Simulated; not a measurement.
## Polymorphs of MgSiP2

Theory: DFT PBE, scalar-relativistic, plane waves, PAW. Settings: cutoff 420 eV, Γ-centred meshes no coarser than 0.19 Å⁻¹ for metals and 0.3 Å⁻¹ for insulators (2π included), Gaussian smearing.

All energies are static (0 K, no zero-point motion). The comparison covers the computed candidates alone. For metals, differences of a few meV/atom aren't resolved. No run is spin-polarised.

```json
{"#": "1", "started from": "database cell", "space group": "I-42d (No. 122)", "atoms": "8", "V (Å³/atom)": "21.2", "ΔE (meV/atom)": "0", "gap on mesh (eV)": "1.38"}
{"#": "2", "started from": "layered alpha-NaFeO2 type", "space group": "R-3m (No. 166)", "atoms": "4", "V (Å³/atom)": "16.8", "ΔE (meV/atom)": "223", "gap on mesh (eV)": "0.00"}
```

The lowest structure: Space group I-42d (No. 122), tetragonal, a = 5.750 Å, c = 10.261 Å. Around Mg lie 4 P at 2.56 Å; Si has 4 P at 2.27 Å; P is coordinated by 2 Si at 2.27 Å and 2 Mg at 2.56 Å. Its energy against the elements is -0.446 eV/atom. The zero of energy is the lowest elemental structures computed at the same level; no fitted shifts are applied.

```cif
data_structure
_symmetry_space_group_name_H-M 'I-42d'
_symmetry_Int_Tables_number 122
_cell_length_a 5.7497
_cell_length_b 5.7497
_cell_length_c 10.2614
_cell_angle_alpha 90.000
_cell_angle_beta 90.000
_cell_angle_gamma 90.000
_cell_volume 339.24
loop_
_atom_site_label
_atom_site_type_symbol
_atom_site_symmetry_multiplicity
_atom_site_Wyckoff_symbol
_atom_site_fract_x
_atom_site_fract_y
_atom_site_fract_z
_atom_site_occupancy
Mg1 Mg 4 b 0.50000 0.50000 0.00000 1
Si1 Si 4 a 0.00000 0.00000 0.00000 1
P1 P 8 d 0.20778 0.25000 0.12500 1
```

The second: Space group R-3m (No. 166), trigonal, a = 3.513 Å, c = 18.846 Å. Around Mg lie 6 P at 2.71 Å; Si is coordinated by 6 P at 2.43 Å; P has 3 Si at 2.43 Å and 3 Mg at 2.71 Å.

**Question.** At what pressure would number 2, the only denser structure, take over if both were incompressible?

**Answer.** ΔE/ΔV is 223 meV/atom over 21.20 − 16.78 Å³/atom, about 8.1 GPa. This crude estimate ignores compression.

Run times: 9 of the runs behind this (inputs of 2 to 8 atoms) needed 1.4 s to 3.1 min of wall time each (median 16 s), on 1 to 2 threads of various Arm Neoverse and Intel Xeon processors (where recorded). Launch command of the longest: `dft run input.yaml --threads 1 --pin off --max-ram 2560MiB --backend cpu --events-out ev --progress --plain --runs-dir out`. Some hosts were shared, and the program was a development build.
